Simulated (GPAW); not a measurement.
Runs of GPAW 26.7.0 on SnO. It takes space group P4/nmm (No. 129, tetragonal). The conventional cell has a = 3.814 Å, b = 3.814 Å, c = 4.887 Å, α = 90.00°, β = 90.00°, γ = 90.00°. Around Sn (site symmetry 4mm) lie 4 O at 2.23 Å. O (site symmetry -4m2) is surrounded by 4 Sn at 2.23 Å. The cell is a database's computed one.

| task | level | potentials or basis | spin | cell | k mesh | cutoff (eV) | maxiter | band path | band points | spin axis theta (degrees) | spin axis phi (degrees) | mesh quality | gap on the mesh (eV) | pressure (GPa) | largest force (eV/Å) |
| --- | --- | --- | --- | --- | --- | --- | --- | --- | --- | --- | --- | --- | --- | --- | --- |
| band structure | BP86 | PAW data sets generated in the run's folder for this functional, pw | SOC, no magnetisation | as given | 4 × 4 × 4 | 800 | 150 | GXMGZRAZ,XR,MA | 80 | 90 | 0 | coarse | 0.23 | 3.1 | (b) |
| band structure | optPBE-vdW | GPAW PAW data sets (gpaw-data 1.2.1), pw | SOC, no magnetisation | as given | 4 × 4 × 4 | 800 | 150 | GXMGZRAZ,XR,MA | 100 | 90 | 45 | coarse | 0.24 | - | 0.59 |
| relaxation of cell and atoms | rSCAN | GPAW PAW data sets (gpaw-data 1.2.1), pw | off | relaxed | 4 × 4 × 4 | 800 | 150 | - | - | - | - | coarse | 0.25 | 0.1 | 0.01 |
| single point | PBE | GPAW PAW data sets (gpaw-data 1.2.1), pw | off | as given | 6 × 6 × 5 | 600 | 120 | - | - | - | - | not flagged | (a) | 0.3 | (c) |

Alike in all rows: smearing fermi-dirac 0.05 eV.

Question: Estimate the missing entries.

Answer: (a) 0.15; (b) 0.28; (c) 0.32.

Caveats: spin-orbit coupling was added after a scalar SCF, so levels and gaps hold it while energy, forces, pressure and moments don't (some runs); this program's spin-orbit splittings come out too wide for heavy elements (some runs); the PAW data sets were made with another functional, which shifts forces and pressure a little (some runs); spin-orbit coupling is left out, which moves the levels of the heavy elements (some runs); the real-space grid changes only in steps as the cell moves (some runs); the cutoff is short for stress and forces, so pressures can be off by a GPa or more (some runs); an odd mesh through Γ misses points on the zone boundary, where band edges often lie (some runs).

A k mesh can miss the band edges, and rows without SOC leave out spin-orbit coupling on Sn.

Wall time of the runs with 4 atoms in the input: PBE single point, 43 s; BP86 band structure, 69 s; optPBE-vdW band structure, 80 s; rSCAN cell relaxation, 7 min. They ran on one thread of Arm Neoverse V2 or Intel Xeon 6985P-C (Granite Rapids). The times give a sense of scale, and aren't a controlled comparison. The hosts were shared with other jobs.
